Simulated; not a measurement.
**Trial inputs on CaPb$_{3}$**

All trials start from this input:

```yaml
crystal:
  lattice:
    - [4.891, 0.0, 0.0]
    - [0.0, 4.891, 0.0]
    - [0.0, 0.0, 4.891]
  atoms:
    - { symbol: Ca, position: [0.0, 0.0, 0.0] }
    - { symbol: Pb, position: [0.0, 0.5, 0.5] }
    - { symbol: Pb, position: [0.5, 0.0, 0.5] }
    - { symbol: Pb, position: [0.5, 0.5, 0.0] }
basis:
  ecutwfc: 420
kpoints:
  mp_grid: { grid: [4, 4, 4] }
hamiltonian:
  xc: pbe
scf:
  occupations: { method: gaussian, width: 0.1 }
output:
  forces: true
  stress: true
  eigenvalues: true
```

Command:

```bash
dft run input.yaml --threads 1 --pin off --max-ram 1331MiB --backend cpu --events-out ev --progress --plain --runs-dir out
```

The run converges in 6 SCF iterations on 10 irreducible k-points: pressure 2.46 GPa, no gap.

Settings here are deliberately varied, not converged. Each trial's input is given as a difference from the reference's; energies are extrapolated to zero smearing where there is one, and pressure is positive in compression.

**Question.** Trial 1:

```diff
 crystal:
   atoms:
-    - { symbol: Pb, position: [0.5, 0.0, 0.5] }
+    - { symbol: Pb, position: [0.5, 0.0, 0.5], spin: -1.0 }
-basis:
-  ecutwfc: 420
+basis: {}
 scf:
+  lower_state_search: "off"
+  max_iter: 8
+  convergence: { dr2_threshold: "1e-23 eV" }
 output:
+  populations: true
+magnetization:
+  spin_polarized: true
+md:
+  timestep: 2.0
+  n_steps: 6
+  ensemble: npt
+  temperature: 600
+  initial_velocities: maxwell_boltzmann
+  seed: 88
```

What happens?

**Answer.** The program refuses the input:

```text
Error: YAML parse error: error: line 31 column 13: unknown variant `npt`, expected one of nve, nve_milne, nvt_langevin, nvt_nose_hoover, npt_langevin
```

Next try, with these keys changed back:

```diff
-md:
-  timestep: 2.0
-  n_steps: 6
-  ensemble: npt
-  temperature: 600
-  initial_velocities: maxwell_boltzmann
-  seed: 88
```

The run stops unconverged after 8 SCF iterations:

```text
Error: did not converge after 8 iterations: magnetization_residual = 3.32e-3 (threshold 1.00e-23), under the density mixer `msr1`, which `scf.mixing.algorithm: auto` chose by the deck's other keys (type `scf.mixing.algorithm: msr1` to keep it); raise `scf.max_iter` …
```

Next try, with these keys changed back:

```diff
 scf:
-  max_iter: 8
-  convergence: { dr2_threshold: "1e-23 eV" }
+  max_iter: 72
```

The run converges in 15 SCF iterations on 18 irreducible k-points: the reference's energy to 0.01 meV per atom, pressure 2.46 GPa, no gap, cell moment 0.00 μB. It warns that the starting moments were lost.

**Question.** Trial 2:

```diff
 basis:
+  ecutrho_ratio: 4
 kpoints:
-  mp_grid: { grid: [4, 4, 4] }
+  mp_grid: { grid: [4, 4, 4], shift: [0, 0, 0.5] }
```

How does this run end?

**Answer.** The run converges in 6 SCF iterations on 12 irreducible k-points: energy 18.1 meV per atom below the reference, pressure 1.79 GPa, no gap. It warns that the mesh lowers the symmetry.

**Question.** Trial 3:

```diff
-basis:
-  ecutwfc: 420
+basis: {}
 kpoints:
-  mp_grid: { grid: [4, 4, 4] }
+  mp_grid: { grid: [1, 1, 1], shift: [0, 0, 0.5] }
 hamiltonian:
+  pseudopotentials: { kind: nc }
 scf:
-  occupations: { method: gaussian, width: 0.1 }
+  occupations: { method: tetrahedron }
+  mixing: { beta: 0.15 }
+  max_iter: 61
+relax:
+  adjacent_minimum: "off"
+  f_tol: 0.02
+elastic: {}
```

How does this run end?

**Answer.** The program refuses the input:

```text
Error: YAML parse error: relax, elastic: an input makes one kind of run: give each of these sections an input of its own (the manual's quickstart, § A run on a saved structure, says how one follows another)
```

Next try, with these keys changed back:

```diff
-relax:
-  adjacent_minimum: "off"
-  f_tol: 0.02
-elastic: {}
```

The run converges in 37 SCF iterations on 1 irreducible k-point: at 925 eV, the cutoff that these potentials take when none is typed, pressure 11.09 GPa, no gap. It warns that the tetrahedra were set aside for another filling of the bands.

**Question.** Trial 4:

```diff
 crystal:
   lattice:
-    - [4.891, 0.0, 0.0]
-    - [0.0, 4.891, 0.0]
-    - [0.0, 0.0, 4.891]
+    - [4.9233916725, 0.0, 0.0]
+    - [0.0, 4.9233916725, 0.0]
+    - [0.0, 0.0, 4.9233916725]
+  symmetry: { space_group: 225 }
 kpoints:
-  mp_grid: { grid: [4, 4, 4] }
+  mp_grid: { kspacing: 1.2 }
 hamiltonian:
-  xc: pbe
+  xc: rpbe
 scf:
+  max_iter: 56
```

What does the program give?

**Answer.** The program refuses the input:

```text
Error: YAML parse error: error: line 11 column 15: unknown field `space_group`, expected one of detect, time_reversal, analysis, tolerance, snap_tolerance, spin_inversion_symmetry
```

Next try, with these keys changed back:

```diff
 crystal:
-  symmetry: { space_group: 225 }
```

The run converges in 6 SCF iterations on 4 irreducible k-points: pressure 3.69 GPa, no gap.

**Question.** Trial 5:

```diff
 kpoints:
-  mp_grid: { grid: [4, 4, 4] }
+  mp_grid: { grid: [3, 2, 3] }
```

How does this run end?

**Answer.** The run converges in 7 SCF iterations on 6 irreducible k-points: energy 74.5 meV per atom above the reference, pressure 1.51 GPa, no gap. It warns that the mesh lowers the symmetry.

**Question.** Trial 6 (volume scaled):

```diff
 crystal:
   lattice:
-    - [4.891, 0.0, 0.0]
-    - [0.0, 4.891, 0.0]
-    - [0.0, 0.0, 4.891]
+    - [5.3652377696, 0.0, 0.0]
+    - [0.0, 5.3652377696, 0.0]
+    - [0.0, 0.0, 5.3652377696]
 kpoints:
-  mp_grid: { grid: [4, 4, 4] }
+  mp_grid: { kspacing: 1.3 }
+relax:
+  adjacent_minimum: "off"
+  f_tol: 0.03
+  max_steps: 10
+  cell: { p_target: 5 }
```

How does this run end?

**Answer.** The relaxation ends after 5 steps and 25 SCF iterations, 80.5 meV per atom in free energy above its start (under a target pressure the enthalpy is what falls), at 33.62 Å³/atom: energy 1.04 eV per atom above the reference, pressure 4.99 GPa.